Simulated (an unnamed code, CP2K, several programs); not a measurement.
# HfNCl (R-3m): methods side by side

HfNCl (R-3m) from a database structure, relaxed with r2SCAN+rVV10 in the unnamed code, was computed with several methods. It is trigonal, R-3m (No. 166); conventional cell a = 3.565 Å, c = 27.676 Å, 16.93 Å³ an atom. Hf has 4 N at 2.11–2.16 Å and 3 Cl at 2.74 Å; N has 4 Hf at 2.11–2.16 Å; Cl has 3 Hf at 2.74 Å. Calculated for a static, non-magnetic cell.

```cif
data_structure
_symmetry_space_group_name_H-M 'R-3m:H'
_symmetry_Int_Tables_number 166
_cell_length_a 3.5652
_cell_length_b 3.5652
_cell_length_c 27.6764
_cell_angle_alpha 90.000
_cell_angle_beta 90.000
_cell_angle_gamma 120.000
_cell_volume 304.65
loop_
_atom_site_label
_atom_site_type_symbol
_atom_site_symmetry_multiplicity
_atom_site_Wyckoff_symbol
_atom_site_fract_x
_atom_site_fract_y
_atom_site_fract_z
_atom_site_occupancy
Hf1 Hf 6 c 0.00000 0.00000 0.88039 1
N1 N 6 c 0.00000 0.00000 0.80244 1
Cl1 Cl 6 c 0.66667 0.33333 0.94551 1
```

Gaps and times are for a single point on this cell; volume and bulk modulus come from each method's own relaxation or energy curve at fixed shape, which is too stiff where a cell has free coordinates or axes. Times are rough, from shared hosts (Arm Neoverse V1), and each method has its own mesh and cell size. A double dagger marks a value from a curve with shape and coordinates held. Gaps from k meshes are read at a limited set of points (mesh, symmetry points, PBE's band edges), so each method's own least gap may be somewhat smaller. Minimal bases can be far off for gaps. Curves at held shape can't give the bulk modulus of a layered or molecular crystal, so none is listed. d marks a direct gap, i an indirect one (no mark: not told apart), a dash a value that wasn't computed or didn't pass its checks.

```json
{"method": "light PBE (260 eV and a coarse mesh)", "kind": "light plane-wave", "gap (eV)": "2.17 i", "own volume (Å³/atom)": "–", "bulk modulus (GPa)": "–", "atoms computed": "6", "processor time": "3.3 s"}
{"method": "PBE", "kind": "semilocal", "gap (eV)": "2.19 i", "own volume (Å³/atom)": "–", "bulk modulus (GPa)": "–", "atoms computed": "6", "processor time": "21 s"}
{"method": "r2SCAN", "kind": "semilocal", "gap (eV)": "2.49 i", "own volume (Å³/atom)": "–", "bulk modulus (GPa)": "–", "atoms computed": "6", "processor time": "49 s"}
{"method": "PBE/SZV (CP2K)", "kind": "small basis", "gap (eV)": "1.62 i", "own volume (Å³/atom)": "16.91‡", "bulk modulus (GPa)": "–", "atoms computed": "6", "processor time": "–"}
{"method": "PBE/DZVP (CP2K)", "kind": "small basis", "gap (eV)": "2.22 i", "own volume (Å³/atom)": "16.99‡", "bulk modulus (GPa)": "–", "atoms computed": "6", "processor time": "–"}
```

Against r2SCAN (2.49 eV) and with closed or daggered gaps left aside, the nearest gap at the points sampled is that of PBE/DZVP (CP2K) (-0.27 eV) and the farthest that of PBE/SZV (CP2K) (-0.87 eV). r2SCAN is only a yardstick of convenience: semilocal gaps usually lie below measured ones, which GLLB-SC and hybrids aim to mend.

Runs without a result: GLLB-SC (GPAW) (single point).

No spin-orbit coupling is included; it can move band edges with weight on the heavy atoms by tenths of an eV.
